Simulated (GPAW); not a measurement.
Crystal: CdO2.

```
CELL_PARAMETERS angstrom
3.47623 0.00000 0.00000
-1.73811 3.01050 0.00000
0.00000 0.00000 4.14808
ATOMIC_POSITIONS crystal
Cd 0.00000 0.00000 0.00000
O 0.33333 0.66667 0.24422
O 0.66667 0.33333 0.75578
```

The cell comes from a database or a generator and needn't be the stable form of this composition.

- Program: GPAW 26.7.0
- Task: relaxation of cell and atoms
- Functional: PBEsol
- Dispersion: D4
- Potentials or basis: PAW data sets generated in the run's folder for this functional
- Cutoff: 800 eV
- Basis: pw
- k mesh: 7 × 7 × 5
- Occupations: fermi-dirac, width 0.05 eV
- Spin: no spin polarisation

At the start: pressure -12.4 GPa; volume 14.47 Å³/atom.

Q: How do energy, volume and symmetry change on relaxing?

A: Over 12 steps the energy falls by 140.1 meV/atom and the volume is 11.40 Å³/atom (-21.2 %); space group P-3m1 (No. 164, to 0.05 Å).

Step by step:
```
step  energy change (eV)  largest force (eV/Å)  pressure (GPa)  volume (Å³)
   1              0.0000                0.3517          -12.39        43.41
   2             -0.0540                0.2573          -11.22        42.72
   3             -0.2099                0.6004            1.95        37.87
   4             -0.2240                0.3979           -1.51        38.70
   5             -0.2318                0.3753           -1.87        38.64
   6             -0.3634                0.3432           -5.45        36.07
   7             -0.3812                0.2582           -3.42        35.46
   8             -0.3942                0.0635            0.67        34.45
   9             -0.3961                0.0871            0.65        34.39
  10             -0.4165                0.1171           -0.09        34.21
  11             -0.4201                0.0332           -0.16        34.21
  12             -0.4202                0.0035           -0.02        34.20
```

Final structure:
```xyz
3
Lattice="3.3376 0.0000 0.0001 -1.6688 2.8905 -0.0001 0.0001 0.0000 3.5450" Properties=species:S:1:pos:R:3 pbc="T T T"
Cd    0.0000    0.0000    0.0000
O     0.0000    1.9270    1.0073
O     1.6689    0.9635    2.5378
```

Caveat: the real-space grid changes only in steps as the cell moves; the volume moved by over 15 % at a fixed basis, so the end points are rough; pairwise dispersion overbinds metals, which lowers pressure and volume.

Run time: the PBEsol+D4 cell relaxation behind this (3 atoms in its input) needed 11 min of wall time on one thread of Arm Neoverse V1. The host was shared with other jobs, which can slow a run.
